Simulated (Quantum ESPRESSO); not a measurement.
A run of Quantum ESPRESSO 7.5 is set up as follows.

Contents of pw.in:

```
&CONTROL
  calculation = 'vc-relax'
  prefix = 'pwscf'
  outdir = './tmp'
  pseudo_dir = './pseudo'
  tprnfor = .true.
  tstress = .true.
  disk_io = 'low'
  nstep = 40
  forc_conv_thr = 0.0004
  etot_conv_thr = 1d-05
/
&SYSTEM
  ibrav = 0
  nat = 16
  ntyp = 2
  ecutwfc = 45
  ecutrho = 360
  nbnd = 110
  occupations = 'smearing'
  smearing = 'mp'
  degauss = 0.01469973
/
&ELECTRONS
  conv_thr = 3.2d-09
  electron_maxstep = 120
  mixing_beta = 0.5
/
&IONS
  ion_dynamics = 'bfgs'
/
&CELL
  cell_dynamics = 'bfgs'
  press = 0
  press_conv_thr = 0.3
/
ATOMIC_SPECIES
Pd   106.4200 pd_pbesol_v1.4.uspp.F.UPF
S     32.0600 s_pbesol_v1.4.uspp.F.UPF
CELL_PARAMETERS angstrom
   6.4287000000    0.0000000000    0.0000000000
   0.0000000000    6.4287000000    0.0000000000
   0.0000000000    0.0000000000    6.6082000000
ATOMIC_POSITIONS crystal
Pd     0.4750000000    0.2500000000    0.0000000000
Pd     0.7500000000    0.4750000000    0.5000000000
Pd     0.5250000000    0.7500000000    0.0000000000
Pd     0.2500000000    0.5250000000    0.5000000000
Pd     0.0000000000    0.0000000000    0.2500000000
Pd     0.0000000000    0.0000000000    0.7500000000
Pd     0.0000000000    0.5000000000    0.0000000000
Pd     0.5000000000    0.0000000000    0.5000000000
S      0.2000000000    0.3200000000    0.2200000000
S      0.6800000000    0.2000000000    0.7200000000
S      0.8000000000    0.6800000000    0.2200000000
S      0.3200000000    0.8000000000    0.7200000000
S      0.8000000000    0.6800000000    0.7800000000
S      0.3200000000    0.8000000000    0.2800000000
S      0.2000000000    0.3200000000    0.7800000000
S      0.6800000000    0.2000000000    0.2800000000
K_POINTS automatic
6 6 6 0 0 0
```

Potentials or basis: GBRV 1.5 PBEsol.

Command:

```bash
$ OMP_NUM_THREADS=1 mpirun -n 4 pw.x -nk 4 -in pw.in > pw.out
```

What does it give for the relaxed volume?

16.91 Å³/atom.

Estimate the relaxed cell.

a = 6.407 Å, b = 6.407 Å, c = 6.591 Å, α = 90.00°, β = 90.00°, γ = 90.00°.

Predict the band gap on the k mesh.

none (metal or under the smearing width).

Step by step:
```
step  energy change (eV)  largest force (eV/Å)  pressure (GPa)  volume (Å³)
   1              0.0000                1.5867            0.80       273.10
   2             -0.4179                1.0534           -0.73       274.22
   3             -0.7228                0.2745           -0.70       272.33
   4             -0.7487                0.0919           -0.18       270.94
   5             -0.7574                0.0627            0.00       270.51
   6             -0.7645                0.0482            0.08       270.29
   7             -0.7701                0.0495            0.13       270.18
   8             -0.7708                0.0381            0.08       270.30
   9             -0.7711                0.0199            0.02       270.43
  10             -0.7712                0.0105           -0.01       270.52
```

The PBEsol cell relaxation behind this (16 atoms in its input) needed 75 min of wall time on 4 MPI ranks of Intel Xeon Platinum 8375C (Ice Lake). The host was shared with other jobs.
